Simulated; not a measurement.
# 4 guesses for TiRh3 and where they end

Method: DFT PBE, scalar-relativistic, plane waves, PAW. All cells share a 420 eV cutoff and Γ-centred k meshes spaced at most about 0.3 Å⁻¹ (about 0.25 or finer for metals, 2π included). Collinear spin in cells that started with moments and kept them past the coarse steps, no spin elsewhere.

Each guess was relaxed in cell and atoms at zero pressure, within the symmetry of its start. Temperature and zero-point effects are left out. Coordination counts all near atoms (those within 1.25 times the shortest distance at each site; a plus sign parts nearer from farther groups; a slash parts the counts of unlike sites).

```csv
guess,made from,start group,V start (Å³/atom),end group,V end (Å³/atom),coordination at the end,gap on mesh (eV),largest moment (μB),E over the lowest end (meV/atom)
1,random cell,R32,13.3,?,?,?,?,?,?
2,a cell as deposited in COD,Pm-3m,14.0,Pm-3m (Cu3Au (L1_2)),14.2,"Ti 12, Rh 12",0,-,0
3,random cell,P4mm,15.0,P4/mmm,14.7,"Ti 10+4, Rh 10+4",0,-,300
4,random cell,P6/mmm,16.9,P6/mmm (Li3N),19.6,"Ti 2+6, Rh 2/6",0,0.4,1358
```

Guess 1 as it starts:

```
Ti Rh
1.0
     1.94678    1.12397    4.06490
    -1.94678    1.12397    4.06490
     0.00000   -2.24794    4.06490
Ti Rh
1 3
Cartesian
  0.0000 0.0000 6.0974
  -0.5096 1.1240 4.0649
  -0.7186 -1.0033 4.0649
  1.2282 -0.1206 4.0649
```

Task: Fill in the missing row: what does this guess relax into, and where does it rank?

Result: It ends in space group R32 (No. 155), with a = 4.633 Å, c = 11.557 Å, 17.9 Å³/atom and no gap, without spin. It lies 0.74 eV/atom over the lowest end, above guess 3 and below guess 4. Counting all near atoms, this end has Ti 6, Rh 8 and the lowest (guess 2) has Ti 12, Rh 12.

Space group R32:H (No. 155). a = 4.633 Å, b = 4.633 Å, c = 11.557 Å, α = 90.00°, β = 90.00°, γ = 120.00°
| atom | site | symmetry | x | y | z |
| --- | --- | --- | --- | --- | --- |
| Ti | 3b | 32 | 0.6667 | 0.3333 | 0.8333 |
| Rh | 9d | .2 | 0.3212 | 0.0000 | 0.0000 |

Energies over the elements count from the elements' standard structures at the same level, with no fitted energy shifts.

Task: Is the lowest end bound against the elements?

Result: Yes: its formation energy is −0.63 eV/atom. A negative formation energy is needed for stability but isn't enough: competing phases decide.

Another magnetic order may lie lower. Cells relaxed within their symmetry can be saddle points. Some types were kept out of the candidates beforehand, so the set may lack a known form.

Run times: 4 of the runs behind this (PBE cell relaxation; inputs of 4 atoms) took 56 s to 4.7 min of wall time each, on one thread of Intel Xeon Platinum 8259CL (Skylake/Cascade Lake). Launch command: `dft run input.yaml --threads 1 --pin off --max-ram 2560MiB --backend cpu --events-out ev --progress --plain --runs-dir out`. The hosts were shared, and the program was a development build.
